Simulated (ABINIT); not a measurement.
# TiRh in ABINIT: the effect of functional

TiRh:

```
Rh Ti
1.0
     2.98800    0.00000    0.00000
     0.00000    2.98800    0.00000
     0.00000    0.00000    3.35000
Rh Ti
1 1
Cartesian
  0.0000 0.0000 0.0000
  1.4940 1.4940 1.6750
```

Alike in all runs:

| Quantity | Value |
| --- | --- |
| Program | ABINIT 10.8.3 (patched build) |
| Task | single point |
| Potentials or basis | JTH PAW PBE v2.0 |
| Cutoff | 517 eV |
| k mesh | 9 × 9 × 8 |
| Occupations | fermi-dirac, width 0.05 eV |
| Spin | no spin polarisation |

| functional | pressure (GPa) |
| --- | --- |
| LDA | -11.5 |
| PBEsol | -6.4 |
| RPBE | 4.5 |
| BLYP | 8.1 |
| AM05 | ? |
| r2SCAN | -3.2 |
| SCAN | -4.2 |
| revPBE | 3.4 |
| PW91 | 0.5 |
| WC | -5.5 |

Q: What does the run with functional AM05 give?

A: Pressure -7.0 GPa.

Caveats: the PAW data sets were made with another functional, which shifts forces and pressure a little.

Runs at the PBE level aren't shown here.

Run times: 10 timed runs behind this (inputs of 2 atoms) took 44 s to 2.9 min of wall time each (median 51 s), on one thread of Arm Neoverse V2. Among them: LDA single point, 44 s; SCAN single point, 2.9 min. Each time covers all that its run computed. The hosts were shared, so the times are rough.
